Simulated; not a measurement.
# KBr: from supercell energies to defect levels (Cs on the K site)

Method: DFT PBE, scalar-relativistic, plane waves, PAW. Run with 420 eV cutoff, 2×2×2 k-mesh, shifted by half a step, Gaussian smearing of 0.01 eV, collinear spin in charge +1, -1 alone.

Host crystal, relaxed:

```cif
data_structure
_symmetry_space_group_name_H-M 'P 1'
_symmetry_Int_Tables_number 1
_cell_length_a 4.7376
_cell_length_b 4.7376
_cell_length_c 4.7376
_cell_angle_alpha 60.000
_cell_angle_beta 60.000
_cell_angle_gamma 60.000
_cell_volume 75.19
loop_
_atom_site_label
_atom_site_type_symbol
_atom_site_fract_x
_atom_site_fract_y
_atom_site_fract_z
_atom_site_occupancy
K1 K 0.00000 0.00000 0.00000 1
Br1 Br 0.50000 0.50000 0.50000 1
```

The Cs on the K site was set at (0.000, 0.000, 0.000) of the host cell, in a supercell of 32 sites (1203 Å³), relaxed at fixed cell in each charge q. The host's Kohn–Sham gap is 4.32 eV and its static dielectric constant 5.7 (mean). For each charge: the supercell's free energy over the neutral one with q electrons exchanged at the valence band top, F(q) − F(0) + qE_v; the image-charge term; and the term that aligns the potential far from the defect with the host's.

Spin-orbit coupling is left out, which matters for the bands and energies of heavy elements.

```
 q F(q) − F(0) + qE_v (eV) image charge (eV) alignment (eV)
+1                   -0.099              0.346           0.004
 0                    0.000              0.000           0.000
-1                    4.926              0.346          -0.300
```

Task: Add the terms and find the levels between neighbouring charges, ε(q/q′) = [A(q′) − A(q)]/(q − q′), with and without the two corrections.

Result: A(q): 0.250 eV for +1, 0.000 eV for 0, 4.971 eV for -1.
```tsv
level	corrected (eV over E_v)	uncorrected (eV)
(+1/0)	-0.25	0.10
(0/-1)	4.97	4.93
```

As a check, a point charge in a simple cubic cell of this volume has q²αe²/(2εL) = 0.340 q² eV (e² = 14.40 eV Å, α = 2.837, L = 10.64 Å); the shape of the real cell can change it somewhat. The term grows as q², so it pushes donor levels down and acceptor levels up. The program doubts the alignment for q = +1, -1, so levels beside it are uncertain by about that term.

Task: Which of these charges is lowest with the Fermi level at the valence band top, at mid-gap and at the conduction band bottom?

Result: The line A(q) + qE_F that lies lowest gives the charge: 0 at E_F = 0.00 eV, 0 at E_F = 2.16 eV, 0 at E_F = 4.32 eV. (+1/0) and (0/-1) fall outside this Kohn–Sham gap, so the change of charge isn't reached within it; the real gap is usually wider and may hold a localised level, while a level that comes from a carrier in the host's bands only marks the band edge and moves with it. In charge +1, -1 the cell has partly filled levels, from a carrier spread over the host's bands, a defect level that the small cell broadens into a band, or a degenerate defect level that the symmetric start can't split, so the levels beside it are doubtful. In charge +1 the extra carrier may sit in the host's bands, sampled away from their edge; a term of -0.25 eV would put the level beside it at that edge (it also undoes corrections that don't apply to a spread carrier) and isn't included above. In charge -1 the extra carrier may sit in the host's bands, sampled away from their edge; a term of -0.65 eV would put the level beside it at that edge (it also undoes corrections that don't apply to a spread carrier) and isn't included above. Charges beyond those computed could lie lower near the band edges.

Task: The neutral defect forms at 0.12 eV with atoms taken from and returned to the elements. What are the formation energies at those three Fermi levels, and what share of sites would hold the defect at 1200 K with E_F at mid-gap, if the host still stood at that temperature?

Result: E_f = E_f(0) + A(q) + qE_F = 0.12, 0.12, 0.12 eV. With E_f this low the dilute formula fails: it would go in as a solid solution, not as isolated defects, or these chemical potentials lie outside the host's range of stability. Both elements stand at their elemental potentials, a limit that the host or competing compounds often put out of reach. The small cell and the narrow Kohn–Sham gap leave errors of tenths of an eV or more.

Cost: 7 of the runs behind this needed 4.4 to 37 s of wall time each (median 11 s), on 1 to 4 threads of Intel Xeon Platinum 8581C (Emerald Rapids), where recorded. Among them: PBE single point, 6.9 s on 4 threads; PBE relaxation (3 runs), 23 to 37 s each on 4 threads. Launch command of the longest: `dft run input.yaml --threads 4 --pin off --max-ram 6144MiB --backend cpu --events-out ev --progress --plain --runs-dir out`. This isn't a like-for-like benchmark. Some machines were shared, so the times are rough. The program was a development build.
